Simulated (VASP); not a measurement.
# BaO (P6_3/mmc) in VASP: Born charges and dielectric tensor with LDA

Aim: the Born charges and dielectric tensor of BaO with LDA.

All numbers are computed with VASP 6.6.1; they aren't measurements. Logs are shortened: lines on timing, memory, paths and dates and some standing lists are left out, and cuts for length are marked.

### 1 Starting point

It takes space group P6_3/mmc (No. 194, hexagonal). Conventional cell: a = 3.783 Å, b = 3.783 Å, c = 6.583 Å, α = 90.00°, β = 90.00°, γ = 120.00°. Around Ba (site symmetry -6m2) lie 6 O at 2.73 Å. O (site symmetry -3m) has 6 Ba at 2.73 Å as nearest neighbours.

The cell comes from a database or a generator and needn't be the stable form of this composition.

### 2 Born charges and dielectric tensor, LDA

INCAR

```
PREC = Accurate
ENCUT = 600
EDIFF = 1E-8
ISMEAR = 0
SIGMA = 0.02
LREAL = F
LASPH = T
NELM = 80
ALGO = Fast
ISIF = 2
LWAVE = F
LCHARG = F
GGA = CA
LEPSILON = T
IBRION = 8
NSW = 1
```

KPOINTS

```
Automatic mesh
0
Gamma
  9 9 4
```

POSCAR

```
BaO
1.0
    3.7825600000      0.0000000000      0.0000000000
   -1.8912800000      3.2757900000      0.0000000000
    0.0000000000      0.0000000000      6.5830600000
Ba O
2 2
Direct
    0.3333300000      0.6666700000      0.2500000000
    0.6666700000      0.3333300000      0.7500000000
    0.0000000000      0.0000000000      0.5000000000
    0.0000000000      0.0000000000      0.0000000000
```

Potentials or basis: VASP PAW LDA potentials, release 64 (Ba_sv, O).

Run with:

```
> cat potpaw_LDA.64/Ba_sv/POTCAR potpaw_LDA.64/O/POTCAR > POTCAR
> mpirun -np 1 vasp_std > vasp.out
```

OUTCAR:

```text
PREC = Accurate
   ENCUT = 600
   EDIFF = 1E-8
   ISMEAR = 0
   LREAL = F
   LASPH = T
   NELM = 80
   ISIF = 2
   GGA = CA
   LEPSILON = T
   IBRION = 8
   NSW = 1

 ion  position               nearest neighbor table
   1  0.333  0.667  0.250-   3 2.73   4 2.73   3 2.73   4 2.73   3 2.73   4 2.73   2 3.95   2 3.95
                             2 3.95   2 3.95   2 3.95   2 3.95
   2  0.667  0.333  0.750-   3 2.73   4 2.73   3 2.73   4 2.73   3 2.73   4 2.73   1 3.95   1 3.95
                             1 3.95   1 3.95   1 3.95   1 3.95
   3  0.000  0.000  0.500-   1 2.73   2 2.73   1 2.73   2 2.73   2 2.73   1 2.73
   4  0.000  0.000  0.000-   1 2.73   2 2.73   1 2.73   2 2.73   2 2.73   1 2.73

  LATTYP: Found a hexagonal cell.
 ALAT       =     3.7825600000
 C/A-ratio  =     1.7403716002

  Lattice vectors:

 A1 = (   3.7825600000,   0.0000000000,   0.0000000000)
 A2 = (  -1.8912800000,   3.2757900000,   0.0000000000)
 A3 = (   0.0000000000,   0.0000000000,   6.5830600000)

Analysis of symmetry for initial positions (statically):
=====================================================================
 Subroutine PRICEL returns:
 Original cell was already a primitive cell.

 Routine SETGRP: Setting up the symmetry group for a
 hexagonal supercell.

 Subroutine GETGRP returns: Found  8 space group operations
 (whereof  4 operations were pure point group operations)
 out of a pool of 24 trial point group operations.

The static configuration has the point symmetry C_2h.
 The point group associated with its full space group is D_2h.

Analysis of symmetry for dynamics (positions and initial velocities):
=====================================================================
 Subroutine PRICEL returns:
 Original cell was already a primitive cell.

 Routine SETGRP: Setting up the symmetry group for a
 hexagonal supercell.

 Subroutine GETGRP returns: Found  8 space group operations
 (whereof  4 operations were pure point group operations)
 out of a pool of 24 trial point group operations.

The dynamic configuration has the point symmetry C_2h.
 The point group associated with its full space group is D_2h.

 Subroutine INISYM returns: Found  8 space group operations
 (whereof  4 operations are pure point group operations),
 and found     1 'primitive' translations

----------------------------------------------------------------------------------------

                                     Primitive cell

  volume of cell :      81.5699

  direct lattice vectors                    reciprocal lattice vectors
     3.782560000  0.000000000  0.000000000     0.264371219  0.152634937  0.000000000
    -1.891280000  3.275790000  0.000000000     0.000000000  0.305269874  0.000000000
     0.000000000  0.000000000  6.583060000     0.000000000  0.000000000  0.151905041

  length of vectors
     3.782560000  3.782557357  6.583060000     0.305269661  0.305269874  0.151905041

  position of ions in fractional coordinates (direct lattice)
     0.333330000  0.666670000  0.250000000
     0.666670000  0.333330000  0.750000000
     0.000000000  0.000000000  0.500000000
     0.000000000  0.000000000  0.000000000
[... 751 lines left out ...]
     0.00000  0.00000 -0.00037

[... ionic steps 4 to 9 ...]

--------------------------------------- Ionic step       10  -------------------------------------------

------------------------ aborting loop because EDIFF is reached ----------------------------------------

[... ionic steps 11 to 11 ...]

--------------------------------------- Ionic step       12  -------------------------------------------

 Free energy of the ion-electron system (eV)
  ---------------------------------------------------
  ---------------------------------------------------
  free energy    TOTEN  =        -0.37136580 eV

  energy without entropy =       -0.37136580

------------------------ aborting loop because EDIFF is reached ----------------------------------------

 INTERNAL STRAIN TENSOR  FOR ION    3  DIRECTION 3   (eV/Angst):
 -----------------------------------------------------------------------------
     0.00140 -0.00396 -0.00057
    -0.00396 -0.00318  0.00033
    -0.00055  0.00032  0.00744

 MACROSCOPIC STATIC DIELECTRIC TENSOR (including local field effects in DFT)
 ------------------------------------------------------
           4.582241    -0.000028     0.000000
          -0.000028     4.582200     0.000000
          -0.000000    -0.000000     4.923744
 ------------------------------------------------------

 PIEZOELECTRIC TENSOR (including local field effects)  for field in x, y, z        (e  Angst)
          XX          YY          ZZ          XY          YZ          ZX
  --------------------------------------------------------------------------------
  x     0.00000     0.00000     0.00000     0.00000     0.00000     0.00000
  y     0.00000     0.00000     0.00000     0.00000     0.00000     0.00000
  z     0.00000     0.00000     0.00000     0.00000     0.00000     0.00000

 PIEZOELECTRIC TENSOR (including local field effects)  for field in x, y, z        (C/m^2)
          XX          YY          ZZ          XY          YZ          ZX
  --------------------------------------------------------------------------------
  x     0.00000     0.00000     0.00000     0.00000     0.00000     0.00000
  y     0.00000     0.00000     0.00000     0.00000     0.00000     0.00000
  z     0.00000     0.00000     0.00000     0.00000     0.00000     0.00000

 BORN EFFECTIVE CHARGES (including local field effects) (in |e|, cummulative output)
 ---------------------------------------------------------------------------------
 ion    1
    1     2.41085    -0.00002     0.00000
    2    -0.00002     2.41082     0.00000
    3     0.00000     0.00000     2.94225
 ion    2
    1     2.41085    -0.00002     0.00000
    2    -0.00002     2.41082     0.00000
    3     0.00000     0.00000     2.94225
 ion    3
    1    -2.41085     0.00002     0.00002
    2     0.00002    -2.41082    -0.00001
    3     0.00004    -0.00003    -2.94225
 ion    4
    1    -2.41085     0.00002    -0.00002
    2     0.00002    -2.41082     0.00001
    3    -0.00004     0.00003    -2.94225

 INTERNAL STRAIN TENSOR FOR ION    4 for displacements in x,y,z  (eV/Angst):
          X           Y           Z          XY          YZ          ZX
  --------------------------------------------------------------------------------
  x     0.00000     0.00000     0.00000     0.00000     0.00000     0.00000
  y     0.00000     0.00000     0.00000     0.00000     0.00000     0.00000
  z     0.00000     0.00000     0.00000     0.00000     0.00000     0.00000

 SECOND DERIVATIVES (NOT SYMMETRIZED)
 ------------------------------------
               1X          1Y          1Z          2X          2Y          2Z          3X          3Y          3Z          4X          4Y          4Z
  1X    -3.046947    0.001001    0.000000    0.524596   -0.000016    0.000000    1.261176   -0.000493    0.000315    1.261176   -0.000493   -0.000315
  1Y     0.001001   -3.045786    0.000000   -0.000016    0.524576    0.000000   -0.000493    1.260605   -0.000182   -0.000493    1.260605    0.000182
  1Z     0.000000   -0.000000   -7.737269    0.000000    0.000000    6.682814    0.001495   -0.000863    0.527227   -0.001495    0.000863    0.527227
  2X     0.524596   -0.000016    0.000000   -3.046947    0.001001    0.000000    1.261176   -0.000493    0.000315    1.261176   -0.000493   -0.000315
  2Y    -0.000016    0.524576    0.000000    0.001001   -3.045786    0.000000   -0.000493    1.260605   -0.000182   -0.000493    1.260605    0.000182
  2Z     0.000000    0.000000    6.682814    0.000000   -0.000000   -7.737269    0.001495   -0.000863    0.527227   -0.001495    0.000863    0.527227
  3X     1.263270   -0.000267   -0.000019    1.263270   -0.000267   -0.000019   -2.074907    0.000300   -0.000021   -0.451633    0.000235    0.000060
  3Y    -0.000267    1.262959    0.000011   -0.000267    1.262959    0.000011    0.000300   -2.074557    0.000012    0.000235   -0.451361   -0.000035
  3Z     0.000650   -0.000375    0.512397    0.000650   -0.000375    0.512397   -0.000820    0.000473   -5.693030   -0.000480    0.000277    4.668236
  4X     1.263270   -0.000267    0.000019    1.263270   -0.000267    0.000019   -0.451633    0.000235   -0.000060   -2.074907    0.000300    0.000021
  4Y    -0.000267    1.262959   -0.000011   -0.000267    1.262959   -0.000011    0.000235   -0.451361    0.000035    0.000300   -2.074557   -0.000012
  4Z    -0.000650    0.000375    0.512397   -0.000650    0.000375    0.512397    0.000480   -0.000277    4.668236    0.000820   -0.000473   -5.693030

 Eigenvectors and eigenvalues of the dynamical matrix
 ----------------------------------------------------

   1 f  =   12.580478 THz    79.045476 2PiTHz  419.639582 cm-1    52.028654 meV
             X         Y         Z           dx          dy          dz
     -0.000019  2.183871  1.645765     0.000029   -0.000017   -0.000000
      1.891299  1.091919  4.937295     0.000029   -0.000017   -0.000000
      0.000000  0.000000  3.291530    -0.000065    0.000038   -0.707107
      0.000000  0.000000  0.000000    -0.000065    0.000038    0.707107
[... 71 lines left out ...]
  12 f/i=    0.018530 THz     0.116426 2PiTHz    0.618086 cm-1     0.076633 meV
             X         Y         Z           dx          dy          dz
     -0.000019  2.183871  1.645765    -0.000000   -0.000000    0.668182
      1.891299  1.091919  4.937295    -0.000000   -0.000000    0.668182
      0.000000  0.000000  3.291530     0.000186   -0.000107    0.231370
      0.000000  0.000000  0.000000    -0.000186    0.000107    0.231370

--------------------------------------------------------------------------------------------------------

 MACROSCOPIC STATIC DIELECTRIC TENSOR IONIC CONTRIBUTION
 ------------------------------------------------------
          10.215034     0.002913    -0.000000
           0.002913    10.218378     0.000000
          -0.000000     0.000000    36.940689
 ------------------------------------------------------

 ELASTIC MODULI CONTR FROM IONIC RELAXATION (kBar)
 Direction    XX          YY          ZZ          XY          YZ          ZX
 --------------------------------------------------------------------------------
 XX          -0.6431      0.6499     -0.0004      0.0023     -0.0000      0.0000
 YY           0.6499     -0.6570      0.0005     -0.0143      0.0000     -0.0000
 ZZ          -0.0004      0.0005     -0.0000      0.0008      0.0000     -0.0000
 XY           0.0023     -0.0143      0.0008     -0.6577     -0.0000      0.0000
 YZ          -0.0000      0.0000      0.0000     -0.0000     -0.0001      0.0002
 ZX           0.0000     -0.0000     -0.0000      0.0000      0.0002     -0.0003
 --------------------------------------------------------------------------------

 PIEZOELECTRIC TENSOR IONIC CONTR  for field in x, y, z        (C/m^2)
          XX          YY          ZZ          XY          YZ          ZX
  --------------------------------------------------------------------------------
  x     0.00000    -0.00000    -0.00000     0.00000     0.00000    -0.00000
  y     0.00000    -0.00000     0.00000    -0.00000     0.00000    -0.00000
  z     0.00000    -0.00000     0.00000    -0.00000    -0.00000     0.00000
```

Wall time 34 min (1 thread of AMD EPYC 9R45 (Zen 5), shared host); peak memory 0.8 GiB.

What came out:

```
Band gap on the k mesh                                  : 2.30 eV, indirect (least direct gap 2.36 eV)
Electronic dielectric tensor (diagonal)                 : 4.58, 4.58, 4.92
Born charges (mean of the diagonal)                     : Ba +2.59; O -2.59 e
Highest phonon frequency at Γ, LO-TO splitting left out : 420 cm⁻¹
```

Phonon frequencies in cm⁻¹ (negative: imaginary):
```csv
q point,frequencies
"(0.000, 0.000, 0.000)",-1 0 0 84 84 140 166 166 169 219 219 420
```

Electronic dielectric tensor:
```
4.58 0.00 0.00
0.00 4.58 0.00
0.00 0.00 4.92
```

Born effective charge tensors (e):
atom 1, Ba
```
2.41 0.00 0.00
0.00 2.41 0.00
0.00 0.00 2.94
```
atom 2, Ba
```
2.41 0.00 0.00
0.00 2.41 0.00
0.00 0.00 2.94
```
atom 3, O
```
-2.41  0.00  0.00
 0.00 -2.41  0.00
 0.00  0.00 -2.94
```
atom 4, O
```
-2.41  0.00  0.00
 0.00 -2.41  0.00
 0.00  0.00 -2.94
```

Caveat: spin-orbit coupling is left out, which moves the levels of the heavy elements; an odd mesh through Γ misses points on the zone boundary, where band edges often lie.
